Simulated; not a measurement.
BaAs2Rh2:

```
Ba Rh As
1.0
    -2.03061    2.03061    6.53015
     2.03061   -2.03061    6.53015
     2.03061    2.03061   -6.53015
Ba Rh As
1 2 2
Direct
  0.00000 0.00000 0.00000
  0.25000 0.75000 0.50000
  0.75000 0.25000 0.50000
  0.64524 0.64524 0.00000
  0.35476 0.35476 0.00000
```

The cell is a database's computed one.

* Program: an electronic-structure code
* Task: relaxation of cell and atoms
* Functional: PBEsol
* Potentials or basis: built-in PAW
* Cutoff: 420 eV (not typed: the program's choice for these potentials)
* k mesh: 9 × 9 × 9
* Occupations: fermi-dirac, width 0.05 eV
* Spin: no spin polarisation

At the start: volume 21.54 Å³/atom.

**Question.** How do energy, volume and symmetry change on relaxing?

**Answer.** It ends after 5 steps and the volume is 20.65 Å³/atom (-4.1 %); space group I4/mmm (No. 139, to 0.05 Å).

The path:
| step | energy change (eV) | largest force (eV/Å) | volume (Å³) |
| --- | --- | --- | --- |
| 1 | 0.0000 | 0.0330 | 107.71 |
| 2 | -0.0329 | 0.2041 | 101.10 |
| 3 | -0.0479 | 0.0069 | 103.44 |
| 4 | -0.0481 | 0.0013 | 103.24 |
| 5 | -0.0472 | 0.0010 | 103.24 |

Final structure:
```cif
data_structure
_symmetry_space_group_name_H-M 'P 1'
_symmetry_Int_Tables_number 1
_cell_length_a 7.0034
_cell_length_b 7.0034
_cell_length_c 7.0034
_cell_angle_alpha 146.679
_cell_angle_beta 146.679
_cell_angle_gamma 47.840
_cell_volume 103.24
loop_
_atom_site_label
_atom_site_type_symbol
_atom_site_fract_x
_atom_site_fract_y
_atom_site_fract_z
_atom_site_occupancy
Ba1 Ba 0.00000 0.00000 0.00000 1
Rh1 Rh 0.25000 0.75000 0.50000 1
Rh2 Rh 0.75000 0.25000 0.50000 1
As1 As 0.64231 0.64231 0.00000 1
As2 As 0.35769 0.35769 0.00000 1
```

Caveat: the plane-wave basis is chosen anew once the cell has moved, so the energies of steps on either side of that aren't comparable; the PAW data sets come from PBE, with cores solved anew for the run's functional, which leaves a small shift of forces and pressure.

The PBEsol cell relaxation behind this (5 atoms in its input) took 69 s on 2 threads of Arm Neoverse V1, with a peak memory of 0.61 GiB. Launch command: `dft run input.yaml --threads 2 --pin off --max-ram 5632MiB --backend cpu --events-out ev --progress --plain --runs-dir out`. The host was shared, so the time is rough. The program was a development build.
